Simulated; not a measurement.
# CdO (Monteponite) (Fm-3m): a series of runs, part 2 of 2

The steps go on from the part before.

## 4. Single point, PBEsol0, 12.45 Å³/atom (volume scaled by 0.96)

Contents of input.yaml:

```yaml
crystal:
  lattice:
    - [0.0, 2.3177461075, 2.3177461075]
    - [2.3177461075, 0.0, 2.3177461075]
    - [2.3177461075, 2.3177461075, 0.0]
  atoms:
    - { symbol: Cd, position: [0.0, 0.0, 0.0] }
    - { symbol: O, position: [0.5, 0.5, 0.5] }
hamiltonian:
  xc: { exchange: pbesol, correlation: pbesol, exx: { coeff: 0.25 } }
  pseudopotentials: { kind: paw }
kpoints:
  mp_grid: { grid: [5, 5, 5] }
scf:
  occupations: { method: fermi_dirac, width: 0.05 }
output:
  forces: true
  stress: true
  eigenvalues: true
```

On the command line:

```sh
> dft run input.yaml --threads 2 --pin off --max-ram 5632MiB --backend cpu --events-out ev --progress --plain --runs-dir out
```

Run time: 7.2 s. Hardware: 2 threads of Arm Neoverse V1, shared host; peak memory 0.61 GiB.

Results (log left out):

| Property | Result |
| --- | --- |
| Free energy | -8769.2010 eV |
| Pressure | 1.8 GPa |
| Band gap on the k mesh | 1.76 eV, indirect (least direct gap 3.20 eV) |

Caveat: the k mesh is coarse (spacing up to 0.47 Å⁻¹), so the values aren't converged, least of all with exact exchange; odd divisions of the mesh miss points on the zone boundary, where band edges often lie, so the gap on the mesh can be too wide; the pressure holds a Pulay correction of +0.5 GPa for the finite cutoff; the PAW data sets come from PBE, with cores solved anew for the run's functional, which leaves a small shift of forces and pressure; the thresholds are loose for stress.

## 5. Single point, PBEsol0, 12.71 Å³/atom (volume scaled by 0.98)

Edit input.yaml of step 4 so:

```diff
@@ -2,5 +2,5 @@
   lattice:
-    - [0.0, 2.3177461075, 2.3177461075]
-    - [2.3177461075, 0.0, 2.3177461075]
-    - [2.3177461075, 2.3177461075, 0.0]
+    - [0.0, 2.3337310685, 2.3337310685]
+    - [2.3337310685, 0.0, 2.3337310685]
+    - [2.3337310685, 2.3337310685, 0.0]
   atoms:
```

On the command line:

```sh
> dft run input.yaml --threads 2 --pin off --max-ram 5632MiB --backend cpu --events-out ev --progress --plain --runs-dir out
```

It took 7.3 s on 2 threads of Arm Neoverse V1, shared host; peak memory 0.61 GiB.

The run converged. Its results:

| Property | Result |
| --- | --- |
| Free energy | -8769.2010 eV |
| Pressure | -1.5 GPa |
| Band gap on the k mesh | 1.70 eV, indirect (least direct gap 3.05 eV) |

Caveat: the k mesh is coarse (spacing up to 0.47 Å⁻¹), so the values aren't converged, least of all with exact exchange; odd divisions of the mesh miss points on the zone boundary, where band edges often lie, so the gap on the mesh can be too wide; the pressure holds a Pulay correction of +0.6 GPa for the finite cutoff; the PAW data sets come from PBE, with cores solved anew for the run's functional, which leaves a small shift of forces and pressure; the thresholds are loose for stress.

## 6. Single point, PBEsol0, 12.97 Å³/atom

Edit input.yaml of step 5 so:

```diff
@@ -2,5 +2,5 @@
   lattice:
-    - [0.0, 2.3337310685, 2.3337310685]
-    - [2.3337310685, 0.0, 2.3337310685]
-    - [2.3337310685, 2.3337310685, 0.0]
+    - [0.0, 2.3495, 2.3495]
+    - [2.3495, 0.0, 2.3495]
+    - [2.3495, 2.3495, 0.0]
   atoms:
```

Potentials or basis: built-in PAW.

On the command line:

```sh
> dft run input.yaml --threads 2 --pin off --max-ram 5632MiB --backend cpu --events-out ev --progress --plain --runs-dir out
```

Wall time 7.4 s (2 threads of Arm Neoverse V1, shared host); peak memory 0.62 GiB.

Results (log left out):

```yaml
Free_energy: -8769.1914 eV
Pressure: -4.5 GPa
Band_gap_on_the_k_mesh: 1.63 eV, indirect (least direct gap 2.91 eV)
```

Caveat: the k mesh is coarse (spacing up to 0.46 Å⁻¹), so the values aren't converged, least of all with exact exchange; odd divisions of the mesh miss points on the zone boundary, where band edges often lie, so the gap on the mesh can be too wide; the pressure holds a Pulay correction of +0.5 GPa for the finite cutoff; the PAW data sets come from PBE, with cores solved anew for the run's functional, which leaves a small shift of forces and pressure; the thresholds are loose for stress.

## 7. Single point, PBEsol0, 13.23 Å³/atom (volume scaled by 1.02)

Edit input.yaml of step 6 so:

```diff
@@ -2,5 +2,5 @@
   lattice:
-    - [0.0, 2.3495, 2.3495]
-    - [2.3495, 0.0, 2.3495]
-    - [2.3495, 2.3495, 0.0]
+    - [0.0, 2.3650600561, 2.3650600561]
+    - [2.3650600561, 0.0, 2.3650600561]
+    - [2.3650600561, 2.3650600561, 0.0]
   atoms:
@@ -19 +19,5 @@
   eigenvalues: true
+  write_density: true
+  write_potential: true
+  elf: true
+  volumetric_format: npy
```

On the command line:

```sh
> dft run input.yaml --threads 2 --pin off --max-ram 5632MiB --backend cpu --events-out ev --progress --plain --runs-dir out
```

It took 7.5 s on 2 threads of Arm Neoverse V1, shared host; peak memory 0.62 GiB.

Results (log left out):

| Property | Result |
| --- | --- |
| Free energy | -8769.1726 eV |
| Pressure | -7.1 GPa |
| Band gap on the k mesh | 1.57 eV, indirect (least direct gap 2.77 eV) |

Caveat: the k mesh is coarse (spacing up to 0.46 Å⁻¹), so the values aren't converged, least of all with exact exchange; odd divisions of the mesh miss points on the zone boundary, where band edges often lie, so the gap on the mesh can be too wide; the pressure holds a Pulay correction of +0.5 GPa for the finite cutoff; the PAW data sets come from PBE, with cores solved anew for the run's functional, which leaves a small shift of forces and pressure; the thresholds are loose for stress.

## 8. Single point, PBEsol0, 13.49 Å³/atom (volume scaled by 1.04)

Edit input.yaml of step 7 so:

```diff
@@ -2,5 +2,5 @@
   lattice:
-    - [0.0, 2.3650600561, 2.3650600561]
-    - [2.3650600561, 0.0, 2.3650600561]
-    - [2.3650600561, 2.3650600561, 0.0]
+    - [0.0, 2.3804180193, 2.3804180193]
+    - [2.3804180193, 0.0, 2.3804180193]
+    - [2.3804180193, 2.3804180193, 0.0]
   atoms:
```

On the command line:

```sh
> dft run input.yaml --threads 2 --pin off --max-ram 5632MiB --backend cpu --events-out ev --progress --plain --runs-dir out
```

Run time: 7.5 s. Hardware: 2 threads of Arm Neoverse V1, shared host; peak memory 0.62 GiB.

The run converged. Its results:

| Item | Value |
| --- | --- |
| Free energy | -8769.1458 eV |
| Pressure | -9.5 GPa |
| Band gap on the k mesh | 1.50 eV, indirect (least direct gap 2.64 eV) |

Caveat: the k mesh is coarse (spacing up to 0.46 Å⁻¹), so the values aren't converged, least of all with exact exchange; odd divisions of the mesh miss points on the zone boundary, where band edges often lie, so the gap on the mesh can be too wide; the pressure holds a Pulay correction of +0.5 GPa for the finite cutoff; the PAW data sets come from PBE, with cores solved anew for the run's functional, which leaves a small shift of forces and pressure; the thresholds are loose for stress.

## 9. Single point, PBEsol0, 13.75 Å³/atom (volume scaled by 1.06)

Edit input.yaml of step 8 so:

```diff
@@ -2,5 +2,5 @@
   lattice:
-    - [0.0, 2.3804180193, 2.3804180193]
-    - [2.3804180193, 0.0, 2.3804180193]
-    - [2.3804180193, 2.3804180193, 0.0]
+    - [0.0, 2.3955803263, 2.3955803263]
+    - [2.3955803263, 0.0, 2.3955803263]
+    - [2.3955803263, 2.3955803263, 0.0]
   atoms:
@@ -19,5 +19 @@
   eigenvalues: true
-  write_density: true
-  write_potential: true
-  elf: true
-  volumetric_format: npy
```

Potentials or basis: built-in PAW.

On the command line:

```sh
> dft run input.yaml --threads 2 --pin off --max-ram 5632MiB --backend cpu --events-out ev --progress --plain --runs-dir out
```

Wall time 7.6 s (2 threads of Arm Neoverse V1, shared host); peak memory 0.62 GiB.

It converged, with:

- Free energy: -8769.1114 eV
- Pressure: -11.5 GPa
- Band gap on the k mesh: 1.44 eV, indirect (least direct gap 2.52 eV)

Caveat: the k mesh is coarse (spacing up to 0.45 Å⁻¹), so the values aren't converged, least of all with exact exchange; odd divisions of the mesh miss points on the zone boundary, where band edges often lie, so the gap on the mesh can be too wide; the pressure holds a Pulay correction of +0.5 GPa for the finite cutoff; the PAW data sets come from PBE, with cores solved anew for the run's functional, which leaves a small shift of forces and pressure; the thresholds are loose for stress.

## 10. Equation of state, PBEsol0

Potentials or basis: built-in PAW.

No new run: the results of the series are fitted here.

What came out:

- Equilibrium volume: 12.59 Å³/atom
- Bulk modulus: 162 GPa
- Pressure derivative of the bulk modulus: 4.8 (rough: it moves with the points fitted)

Energy against volume, from the lowest point:
| volume (Å³/atom) | energy (meV/atom) |
| --- | --- |
| 12.191 | 6.22 |
| 12.451 | 0.01 |
| 12.710 | 0.00 |
| 12.970 | 4.83 |
| 13.229 | 14.21 |
| 13.488 | 27.61 |
| 13.748 | 44.80 |

Caveat: the k mesh is coarse (spacing up to 0.46 Å⁻¹), so the values aren't converged, least of all with exact exchange; the PAW data sets were made with another functional, which shifts forces and pressure a little.
